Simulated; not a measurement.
## LiCrO₂: levels along high-symmetry lines

```
CELL_PARAMETERS angstrom
1.45050 0.83745 4.81037
-1.45050 0.83745 4.81037
0.00000 -1.67489 4.81037
ATOMIC_POSITIONS crystal
Li 0.00000 0.00000 0.00000
Cr 0.50000 0.50000 0.50000
O 0.24160 0.24160 0.24160
O 0.75840 0.75840 0.75840
```

Atoms are numbered in the order listed.

The conventional cell has a = 2.901 Å, b = 2.901 Å, c = 14.431 Å, α = 90.00°, β = 90.00°, γ = 120.00°. Around Li (atom 1) lie 6 O at 2.13 Å. Around Cr (atom 2) lie 6 O at 1.99 Å. O (atom 3) is surrounded by 3 Cr at 1.99 Å and 3 Li at 2.13 Å.

The geometry is COD entry 1532839, unchecked; take it as a test cell.

Semilocal functionals without U often leave such compounds metallic or with too small a gap, and the real magnetic order may differ.

The magnetic state is the one reached from the start moments; no search over orders was made, so it needn't be the ground state.

The calculation used DFT, PBE, all-electron LAPW, scalar-relativistic.

The runs use a Γ-centred 16×16×16 k mesh, Fermi–Dirac smearing of 0.05 eV, basis error target 1 meV/atom, spin-polarised from start moments Cr2 3 μB, ending with a cell moment of 3.00 μB.

Points in fractions of the reciprocal vectors of this cell: Γ (0, 0, 0), T (0.5, 0.5, 0.5), H2 (0.813, 0.187, 0.5), H0 (0.5, -0.187, 0.187), L (0.5, 0, 0), S0 (0.343, -0.343, 0), S2 (0.657, 0, 0.343), F (0.5, 0, 0.5). The path joins them by straight lines in the order Γ–T–H2–H0–L–Γ–S0–S2–F; legs that retrace an earlier one aren't tabulated. Energies are in eV from the top of the valence band.

Is there a gap?

1.01 eV.

List the levels between -14 and 6.5 eV at the symmetry points.


Γ spin-up: -7.31, -5.37 (×2), -2.76, -2.58 (×2), -1.29 (×2), -0.35, 2.62 (×2), 4.57
Γ spin-down: -6.76, -4.81 (×2), -2.67, -2.52 (×2), 1.82 (×2), 2.59, 3.87 (×2), 5.07
T spin-up: -6.34, -5.33 (×2), -4.28, -2.66 (×2), -1.27 (×2), -0.24, 2.62 (×2), 5.84
T spin-down: -5.66, -4.76 (×2), -4.20, -2.59 (×2), 1.82 (×2), 2.51, 3.87 (×2), 6.40
H2 spin-up: -6.50, -6.41, -5.79, -5.12, -4.46, -3.96, -0.93, -0.26, -0.23, 2.41, 2.42
H2 spin-down: -6.08, -5.94, -5.44, -4.85, -4.09, -3.70, 2.20, 2.60, 2.81, 3.80, 3.81
H0 spin-up: -6.50, -6.41, -5.79, -5.12, -4.46, -3.96, -0.93, -0.26, -0.23, 2.41, 2.42
H0 spin-down: -6.08, -5.94, -5.44, -4.85, -4.09, -3.70, 2.20, 2.60, 2.81, 3.80, 3.81
L spin-up: -7.33, -5.68, -5.64, -5.19, -3.94, -3.58, -1.32, -0.40, -0.08, 2.40, 2.59
L spin-down: -6.80, -5.47, -5.14, -4.73, -3.77, -3.45, 1.36, 2.96, 3.08, 3.85, 3.98
S0 spin-up: -6.46, -6.36, -5.89, -5.06, -4.50, -4.03, -0.92, -0.24, -0.23, 2.40, 2.45
S0 spin-down: -6.01, -5.91, -5.54, -4.80, -4.13, -3.76, 2.23, 2.71 (×2), 3.81, 3.83
S2 spin-up: -6.46, -6.36, -5.89, -5.06, -4.50, -4.03, -0.92, -0.24, -0.23, 2.40, 2.45
S2 spin-down: -6.01, -5.91, -5.54, -4.80, -4.13, -3.76, 2.23, 2.71 (×2), 3.81, 3.83
F spin-up: -7.48, -6.34, -5.01, -4.61, -3.85, -3.81, -1.61, -0.40, -0.10, 2.79, 2.80, 6.33
F spin-down: -6.95, -6.12, -4.53, -4.05, -3.72, -3.68, 1.01, 2.98, 3.12, 4.13, 4.16

Kohn–Sham gaps of semilocal functionals usually fall short of measured ones.

The run behind this (4 atoms in its input) needed 11 min on one thread (processor not recorded). The program was a development build.
